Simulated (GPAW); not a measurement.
TiC:

```xyz
2
Lattice="0.0000 2.1657 2.1657 2.1657 0.0000 2.1657 2.1657 2.1657 0.0000" Properties=species:S:1:pos:R:3 pbc="T T T"
Ti    0.0000    0.0000    0.0000
C     2.1657    2.1657    2.1657
```

The cell is a database's computed one.

```yaml
Program: GPAW 26.7.0
Task: relaxation of cell and atoms
Functional: PBEsol
Dispersion: D3(BJ)+ATM
Potentials_or_basis: PAW data sets generated in the run's folder for this functional
Cutoff: 800 eV
Basis: pw
k_mesh: 11 × 11 × 11
Occupations: fermi-dirac, width 0.05 eV
Spin: no spin polarisation
```

At the start: pressure -11.0 GPa; volume 10.16 Å³/atom.

**Question.** How do energy, volume and symmetry change on relaxing?

**Answer.** Over 4 steps the energy falls by 13.6 meV/atom and the volume is 9.73 Å³/atom (-4.2 %); space group Fm-3m (No. 225, to 0.05 Å).

The path:
```csv
step,energy change (eV),largest force (eV/Å),pressure (GPa),volume (Å³)
1,0.0000,0.0000,-11.04,20.32
2,-0.0164,0.0000,-7.38,20.01
3,-0.0272,0.0000,0.35,19.44
4,-0.0273,0.0000,-0.01,19.47
```

Final structure:
```yaml
crystal:
  lattice:
    - [0.00000, 2.13516, 2.13516]
    - [2.13516, 0.00000, 2.13516]
    - [2.13516, 2.13516, 0.00000]
  atoms:
    - { symbol: Ti, position: [0.00000, 0.00000, 0.00000] }
    - { symbol: C, position: [0.50000, 0.50000, 0.50000] }
```

Caveat: the real-space grid changes only in steps as the cell moves; pairwise dispersion overbinds metals, which lowers pressure and volume.

The GPAW run behind this (2 atoms in its input) took 67 s on one thread of Arm Neoverse V1. The host was shared with other jobs.
